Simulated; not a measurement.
**KYS2: a short molecular-dynamics run**

A trajectory of KYS2, a database structure with 4 atoms that was not relaxed first: 60 steps of 1 fs under a Langevin thermostat at 900 K.

Method: DFT PBE, plane waves, PAW, scalar-relativistic, no spin polarisation.

**1. The starting structure**

The cell holds 4 atoms (KS2Y): a = 3.995 Å, b = 3.995 Å, c = 7.604 Å, α = 105.23°, β = 90.00°, γ = 120.00°.

As a file:

```
CELL_PARAMETERS angstrom
3.99471 0.00000 0.00000
-1.99736 3.45952 0.00000
0.00000 -2.30635 7.24590
ATOMIC_POSITIONS crystal
Y 0.50000 0.00000 0.50000
K 0.00000 0.00000 0.00000
S 0.23444 0.46888 0.70332
S 0.76556 0.53112 0.29668
```

**2. Dynamics**

input.yaml

```yaml
crystal:
  lattice:
    - [3.99471154, 0.0, 0.0]
    - [-1.99735577, 3.45952167, -8.8e-07]
    - [0.0, -2.30634595, 7.24589558]
  atoms:
    - { symbol: "Y", position: [0.5, 0.0, 0.5] }
    - { symbol: K, position: [0.0, 0.0, 0.0] }
    - { symbol: S, position: [0.23444, 0.46888, 0.70332] }
    - { symbol: S, position: [0.76556, 0.53112, 0.29668] }
kpoints:
  mp_grid: { grid: [4, 4, 2] }
magnetization:
  spin_polarized: false
scf:
  occupations: { method: cold, width: 0.15 }
hamiltonian:
  pseudopotentials: { kind: paw }
  xc: pbe
basis:
  ecutwfc: 420
md:
  timestep: 1.0
  n_steps: 60
  ensemble: nvt_langevin
  temperature: 900.0
  initial_velocities: maxwell_boltzmann
  seed: 403019
```

The run is started by

```sh
> dft run input.yaml --threads 2 --pin off --max-ram 2560MiB --backend cpu --events-out ev --progress --plain --runs-dir out
```

What it wrote, shortened:

```text
Warning: md: disabling space-group detection — thermal motion breaks the input geometry's symmetry, so no spatial operation reduces the k-mesh or symmetrises the density; time reversal is kept, so that k and −k are solved as one point where they differ and the mesh holds both, and exact [...]
Warning: RAYON_NUM_THREADS=2 ignored (pool sized by the plan → 2); use --threads N
[...]
Pseudopotentials: kind: paw
Pseudopotential: Y, paw, valence charge 11, recommended cutoff 420 eV (normal), Y.paw
Pseudopotential: K, paw, valence charge 9, recommended cutoff 420 eV (normal), K.paw
Pseudopotential: S, paw, valence charge 6, recommended cutoff 420 eV (normal), S.paw
Functional definition: PBE
[...]
Crystal: 4 atoms, lattice volume = 100.137 Å³
Basis set: ecut = 420 eV, 1987 PW (Γ), exchange–correlation on 54×54×108 points (8 copies of the dense FFT grid, shifted against one another)
Bands: 20, of which v1, the nominal top of the filled ones, is band 16 counted from 1 (15 counted from 0)
Symmetry: 1 space group operations
k-points: 20 of 32 (time reversal used)
[...]
SCF iter   1: F=—  HF=-7198.197397 eV  |F-HF|=—  |Δ(HF+E_count)|=         —  Δρ=4.71e-4  dr2=1.79e-4  ethr=1.77e-3  ⟨swp⟩=5.8  Hψ=1931  notcnv=0
[...]
md step     0: t =     0.00 fs  T =   675.0 K  F+E_penalty+E_count = -7198.19534327 eV  E_kin = 0.349002 eV  (7 SCF iters)
[...]
md step    15: t =    15.00 fs  T =   606.8 K  F+E_penalty+E_count = -7198.09902537 eV  E_kin = 0.313761 eV  (3 SCF iters)
[...]
md step    30: t =    30.00 fs  T =   245.2 K  F+E_penalty+E_count = -7197.94418808 eV  E_kin = 0.126786 eV  (6 SCF iters)
[...]
md step    45: t =    45.00 fs  T =   500.6 K  F+E_penalty+E_count = -7197.90645263 eV  E_kin = 0.258818 eV  (4 SCF iters)
[...]
md step    59: t =    59.00 fs  T =   496.5 K  F+E_penalty+E_count = -7197.95305478 eV  E_kin = 0.256715 eV  (4 SCF iters)
[...]
md step    60: t =    60.00 fs  T =   442.0 K  F+E_penalty+E_count = -7197.95659720 eV  E_kin = 0.228549 eV  (6 SCF iters)
SCF converged after 6 iterations
Stability not checked: this state was not tested for a lower state beside it, because cold or Methfessel-Paxton smearing, or corrected tetrahedra, fill the levels in a way that the test cannot read (fill_not_monotonic; see scf.lower_state_search)
Free energy (F): -7197.956597 eV
[...]
E sigma→0 (E₀):  -7197.956597 eV
Fermi energy:    7.064193 eV
Step filling:    the computed levels leave a gap of 2.4909 eV = 16.6 smearing widths at the electron count; against every level under it full and every level over it empty, smearing changes F+E_penalty+E_count by +1.42e-33 meV and its σ→0 estimate by -2.04e-30 meV
[...]
--- Forces (eV/Å), atoms counted from 1 ---
  atom   1  Y      1.23679765    -0.41300163     0.30502109
  atom   2  K     -0.00829734     0.04732569    -0.14058852
  atom   3  S     -0.43969688     0.53615335    -0.08094043
  atom   4  S     -0.78880363    -0.17047922    -0.08349519
[...]
--- MD trajectory: 60 steps, t = 0.0 → 60.0 fs ---
  final state: T = 442.0 K   F+E_penalty+E_count = -7197.95659720 eV   E_kin = 0.228549 eV
```

It took 49 s on 2 threads of Intel Xeon Platinum 8559C (Emerald Rapids), shared host; peak memory 0.44 GiB.

**3. Frames and traces**

The trajectory, every 5 steps (energies from step 0); msd is the mean square displacement from the start, the centre of mass held:

```csv
time (fs),T (K),potential energy change (meV/atom),msd S (Å²),msd Y (Å²),msd K (Å²)
0.0,675,0.0,0.000,0.000,0.000
5.0,904,1.7,0.002,0.000,0.001
10.0,819,10.6,0.006,0.002,0.005
15.0,607,24.1,0.013,0.004,0.010
20.0,535,38.8,0.021,0.006,0.015
25.0,256,53.6,0.029,0.009,0.020
30.0,245,62.8,0.035,0.012,0.021
35.0,396,68.6,0.038,0.015,0.021
40.0,386,72.7,0.040,0.020,0.021
45.0,501,72.2,0.040,0.024,0.021
50.0,477,68.5,0.038,0.026,0.020
55.0,409,64.5,0.036,0.027,0.019
60.0,442,59.7,0.032,0.028,0.020
```

time (fs), T (K) and a bar:
```
      0.0        675 ####################
      3.0        733 ######################
      5.0        904 ##############################
      8.0        733 ######################
     10.0        819 ##########################
     13.0        619 #################
     16.0        617 #################
     18.0        696 #####################
     21.0        561 ###############
     23.0        420 #########
     26.0        277 ##
     29.0        225 
     31.0        376 #######
     34.0        370 ######
     37.0        367 ######
     39.0        313 ####
     42.0        457 ##########
     44.0        510 #############
     47.0        571 ###############
     50.0        477 ###########
     52.0        503 ############
     55.0        409 ########
     57.0        436 #########
     60.0        442 ##########
```

**4. Snapshots as a file**

Positions (Å) and forces (eV/Å):

```xyz
4
Lattice="3.995 0.000 0.000 -1.997 3.460 0.000 0.000 -2.306 7.246" Properties=species:S:1:pos:R:3:forces:R:3 pbc="T T T" time_fs=8.0 T=733 dE=0.0257
Y     1.968   -1.137    3.628    0.215   -0.063   -0.178
K     0.015   -0.039    0.041    0.006    0.082   -0.176
S     0.011   -0.017    5.117   -0.071    0.103   -0.102
S     2.031    1.174    2.076   -0.150   -0.122    0.456
4
Lattice="3.995 0.000 0.000 -1.997 3.460 0.000 0.000 -2.306 7.246" Properties=species:S:1:pos:R:3:forces:R:3 pbc="T T T" time_fs=15.0 T=607 dE=0.0963
Y     1.938   -1.123    3.627    0.399   -0.112   -0.144
K     0.014   -0.069    0.076    0.053    0.157   -0.362
S     0.016   -0.034    5.139   -0.121    0.182   -0.296
S     2.077    1.180    2.031   -0.330   -0.226    0.801
4
Lattice="3.995 0.000 0.000 -1.997 3.460 0.000 0.000 -2.306 7.246" Properties=species:S:1:pos:R:3:forces:R:3 pbc="T T T" time_fs=22.0 T=454 dE=0.1818
Y     1.901   -1.109    3.625    0.572   -0.163   -0.095
K     0.001   -0.090    0.105    0.110    0.202   -0.538
S     0.013   -0.054    5.152   -0.204    0.269   -0.382
S     2.108    1.178    2.002   -0.478   -0.308    1.015
4
Lattice="3.995 0.000 0.000 -1.997 3.460 0.000 0.000 -2.306 7.246" Properties=species:S:1:pos:R:3:forces:R:3 pbc="T T T" time_fs=30.0 T=245 dE=0.2512
Y     1.869   -1.098    3.611    0.746   -0.163    0.059
K    -0.004   -0.086    0.111    0.158    0.191   -0.637
S     0.022   -0.060    5.163   -0.298    0.313   -0.494
S     2.133    1.179    1.981   -0.606   -0.341    1.072
4
Lattice="3.995 0.000 0.000 -1.997 3.460 0.000 0.000 -2.306 7.246" Properties=species:S:1:pos:R:3:forces:R:3 pbc="T T T" time_fs=38.0 T=349 dE=0.2859
Y     1.838   -1.082    3.590    1.014   -0.111    0.405
K     0.011   -0.065    0.099    0.151    0.144   -0.621
S     0.028   -0.064    5.167   -0.359    0.378   -0.519
S     2.159    1.191    1.997   -0.805   -0.411    0.735
4
Lattice="3.995 0.000 0.000 -1.997 3.460 0.000 0.000 -2.306 7.246" Properties=species:S:1:pos:R:3:forces:R:3 pbc="T T T" time_fs=45.0 T=501 dE=0.2889
Y     1.812   -1.057    3.582    1.219   -0.153    0.445
K     0.033   -0.046    0.076    0.104    0.100   -0.513
S     0.025   -0.059    5.152   -0.445    0.444   -0.364
S     2.166    1.190    2.014   -0.878   -0.391    0.432
4
Lattice="3.995 0.000 0.000 -1.997 3.460 0.000 0.000 -2.306 7.246" Properties=species:S:1:pos:R:3:forces:R:3 pbc="T T T" time_fs=52.0 T=503 dE=0.2698
Y     1.796   -1.024    3.579    1.280   -0.246    0.465
K     0.035   -0.024    0.046    0.056    0.052   -0.363
S    -0.004   -0.061    5.138   -0.438    0.508   -0.211
S     2.155    1.193    2.044   -0.898   -0.314    0.110
4
Lattice="3.995 0.000 0.000 -1.997 3.460 0.000 0.000 -2.306 7.246" Properties=species:S:1:pos:R:3:forces:R:3 pbc="T T T" time_fs=60.0 T=442 dE=0.2387
Y     1.784   -0.992    3.580    1.237   -0.413    0.305
K     0.035   -0.018   -0.003   -0.008    0.047   -0.141
S    -0.028   -0.053    5.125   -0.440    0.536   -0.081
S     2.124    1.194    2.066   -0.789   -0.170   -0.083
```

**5. What came out**

```
                             quantity                          value
                               length               60 steps of 1 fs
     temperature, first and last step                  675 and 442 K
             temperature, second half  mean 436 K, from 245 to 571 K
        potential energy, second half    +68 meV/atom from the start
mean square displacement, second half   S 0.038, Y 0.022, K 0.020 Å²
```

Against a set 900 K the second half averages 436 K with a spread of 78 K (in equilibrium 4 atoms would scatter by about 367 K, over a far longer run); 68 meV/atom has gone into potential energy, and a thermostat that acts over some 100 fs has not made it up in 60 fs. No atom gets farther than 0.25 Å from its start, with the drift of the whole removed, against a typical distance of 2.7 Å between sites at the start. 60 fs on 4 atoms is far too short and small for converged averages. The k-mesh is coarse.
